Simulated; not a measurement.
Point defect: Ta vacancy in NaTaO$_{3}$

Computed with an electronic-structure code, DFT PBE, scalar-relativistic, plane waves, PAW. (420 eV cutoff, 2×2×2 k-mesh, shifted by half a step, Gaussian smearing of 0.01 eV, collinear spin)

Host crystal, relaxed:

```xyz
5
Lattice="3.9769 0.0000 0.0000 0.0000 3.9769 0.0000 0.0000 0.0000 3.9769" Properties=species:S:1:pos:R:3 pbc="T T T"
Na    0.0000    0.0000    0.0000
Ta    1.9885    1.9885    1.9885
O     1.9885    0.0000    1.9885
O     0.0000    1.9885    1.9885
O     1.9885    1.9885    0.0000
```

Supercell of 40 atoms, rows in host cell vectors: 2 0 0; 0 0 -2; 0 2 0. Atoms relax at the host's cell, keeping the symmetry that the supercell leaves at the site. The cell is small, so energies carry finite-size errors of tenths of an eV. The host's Kohn–Sham gap is 2.33 eV.

Spin-orbit coupling is left out, which matters for the bands and energies of heavy elements.

Defect: Ta vacancy, charge 0.

Command:

```bash
dft run input.yaml --threads 4 --pin off --max-ram 6144MiB --backend cpu --events-out ev --progress --plain --runs-dir out
```

The input:

```yaml
crystal:
  lattice:
    - [7.9538221115, 0.0, 0.0]
    - [0.0, 0.0, -7.9538221115]
    - [0.0, 7.9538221115, 0.0]
  atoms:
    - { symbol: Na, position: [0.5, 0.5, 0.0] }
    - { symbol: Na, position: [0.5, 1.0, 0.0] }
    - { symbol: Na, position: [0.5, 0.5, 0.5] }
    - { symbol: Na, position: [0.5, 1.0, 0.5] }
    - { symbol: Na, position: [0.0, 0.5, 0.0] }
    - { symbol: Na, position: [0.0, 1.0, 0.0] }
    - { symbol: Na, position: [0.0, 0.5, 0.5] }
    - { symbol: Na, position: [0.0, 1.0, 0.5] }
    - { symbol: Ta, position: [0.25, 0.75, 0.25] }
    - { symbol: Ta, position: [0.25, 0.25, 0.75] }
    - { symbol: Ta, position: [0.25, 0.75, 0.75] }
    - { symbol: Ta, position: [0.75, 0.25, 0.25] }
    - { symbol: Ta, position: [0.75, 0.75, 0.25] }
    - { symbol: Ta, position: [0.75, 0.25, 0.75] }
    - { symbol: Ta, position: [0.75, 0.75, 0.75] }
    - { symbol: O, position: [0.25, 0.25, 0.0], spin: 0.167 }
    - { symbol: O, position: [0.25, 0.75, 0.0] }
    - { symbol: O, position: [0.25, 0.25, 0.5], spin: 0.167 }
    - { symbol: O, position: [0.25, 0.75, 0.5] }
    - { symbol: O, position: [0.75, 0.25, 0.0] }
    - { symbol: O, position: [0.75, 0.75, 0.0] }
    - { symbol: O, position: [0.75, 0.25, 0.5] }
    - { symbol: O, position: [0.75, 0.75, 0.5] }
    - { symbol: O, position: [0.0, 0.25, 0.25], spin: 0.167 }
    - { symbol: O, position: [0.0, 0.75, 0.25] }
    - { symbol: O, position: [0.0, 0.25, 0.75] }
    - { symbol: O, position: [0.0, 0.75, 0.75] }
    - { symbol: O, position: [0.5, 0.25, 0.25], spin: 0.167 }
    - { symbol: O, position: [0.5, 0.75, 0.25] }
    - { symbol: O, position: [0.5, 0.25, 0.75] }
    - { symbol: O, position: [0.5, 0.75, 0.75] }
    - { symbol: O, position: [0.25, 0.5, 0.25], spin: 0.167 }
    - { symbol: O, position: [0.25, 1.0, 0.25], spin: 0.167 }
    - { symbol: O, position: [0.25, 0.5, 0.75] }
    - { symbol: O, position: [0.25, 1.0, 0.75] }
    - { symbol: O, position: [0.75, 0.5, 0.25] }
    - { symbol: O, position: [0.75, 1.0, 0.25] }
    - { symbol: O, position: [0.75, 0.5, 0.75] }
    - { symbol: O, position: [0.75, 1.0, 0.75] }
  host:
    lattice:
      - [3.9769110557, 0.0, 0.0]
      - [0.0, 3.9769110557, 0.0]
      - [0.0, 0.0, 3.9769110557]
    atoms:
      - { symbol: Na, position: [0.0, 0.0, 0.0] }
      - { symbol: Ta, position: [0.5, 0.5, 0.5] }
      - { symbol: O, position: [0.5, 0.0, 0.5] }
      - { symbol: O, position: [0.0, 0.5, 0.5] }
      - { symbol: O, position: [0.5, 0.5, 0.0] }
basis:
  ecutwfc: 420
  xc_grid: 2
kpoints:
  mp_grid: { grid: [2, 2, 2], shift: [0.5, 0.5, 0.5] }
hamiltonian:
  xc: pbe
scf:
  occupations: { method: gaussian, width: 0.01 }
output:
  forces: true
  stress: false
  eigenvalues: true
  populations: true
  charged_corrections: { defect_position: [0.25, 0.25, 0.25] }
  write_density: true
  write_potential: true
  elf: true
  volumetric_format: npy
magnetization:
  spin_polarized: true
relax:
  adjacent_minimum: "off"
  f_tol: 0.025
  max_steps: 45
```

From the output:

```
Warning: RAYON_NUM_THREADS=4 ignored (pool sized by the plan → 4); use --threads N
Crystal: 39 atoms, lattice volume = 503.185 Å³
Basis set: ecut = 420 eV, 9795 PW (Γ), exchange–correlation on 108×108×108 points (8 copies of the dense FFT grid, shifted against one another)
Bands: 194, of which v1, the nominal top of the filled ones, is band 154 counted from 1 (153 counted from 0)
Symmetry: 48 space group operations
Space group: Pm-3m (ITA 221), of the structure as read, at distance tolerance 8.0e-5 Å
k-points: 1 of 8
relax step   1: F+E_penalty+E_count = -95063.35486602 eV  Δ(F+E_penalty+E_count) = +0.000e0 eV  max|allowed force component| = 9.154e-1 eV/Å  Δτ_max = 0.0000 Å
relax step   2: F+E_penalty+E_count = -95063.96024609 eV  Δ(F+E_penalty+E_count) = -6.054e-1 eV  max|allowed force component| = 3.598e-1 eV/Å  Δτ_max = 0.1950 Å
relax step   3: F+E_penalty+E_count = -95064.08945431 eV  Δ(F+E_penalty+E_count) = -1.292e-1 eV  max|allowed force component| = 3.608e-1 eV/Å  Δτ_max = 0.1373 Å
relax step   4: F+E_penalty+E_count = -95064.12193304 eV  Δ(F+E_penalty+E_count) = -3.248e-2 eV  max|allowed force component| = 1.006e-1 eV/Å  Δτ_max = 0.0397 Å
relax step   5: F+E_penalty+E_count = -95064.12659844 eV  Δ(F+E_penalty+E_count) = -4.665e-3 eV  max|allowed force component| = 2.535e-2 eV/Å  Δτ_max = 0.0273 Å
relax step   6: F+E_penalty+E_count = -95064.12681959 eV  Δ(F+E_penalty+E_count) = -2.211e-4 eV  max|allowed force component| = 4.997e-3 eV/Å  Δτ_max = 0.0042 Å
SCF converged after 10 iterations
Free energy (F): -95064.126820 eV
E sigma→0 (E₀):  -95064.126784 eV
Fermi energy:    6.280261 eV
```

The relaxation gained 0.77 eV in 6 steps. The run took 29 s on 4 threads of Intel(R) Xeon(R) 6975P-C (Granite Rapids) (shared host), peak memory 1.2 GiB.